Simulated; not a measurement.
**Convergence test, Mo₂N**

These are results of an electronic-structure code, DFT PBE, scalar-relativistic, plane waves, PAW, not measurements.

```
Mo N
1.0
     1.36463    0.79982    4.98024
    -1.49015    0.83949    5.00980
    -0.02840   -1.71294    5.00727
Mo N
2 1
Direct
  0.21395 0.26603 0.25382
  0.75505 0.75269 0.76379
  0.99874 0.00149 0.98729
```

- plane-wave cutoff: 420 eV
- occupation rule: Gaussian smearing, 0.1 eV
- spin treatment: unpolarised

The atoms are held and the k-point mesh is swept. Energies are extrapolated to zero smearing and count from the reference run, 12×12×12. The cell was strained and its atoms displaced at random, so that forces don't vanish. The meshes are Γ-centred. Pressure is positive in compression.

Times are rough; the reference took 42 s on 1 thread of AMD EPYC 7R43 64-Core Processor (Zen 3), with other jobs on the host, peak memory 0.89 GiB.

Task: One run gave ΔE = 60.4 meV/atom and P = 3.61 GPa. Which k-point mesh did it use, of 1×1×1, 4×4×4, 6×6×6, 8×8×8?

Result: 4×4×4. All runs:

```tsv
mesh	ΔE (meV/atom)	P (GPa)	largest change of a force component (eV/Å)	irreducible points	wall time (s)
1×1×1	1857	63.28	10.653	1	0.55
4×4×4	60.4	3.61	0.432	36	2.2
6×6×6	-7.16	2.09	0.114	112	6.2
8×8×8	0.40	2.25	0.027	260	15
12×12×12	0.00	2.19	0.000	868	42
```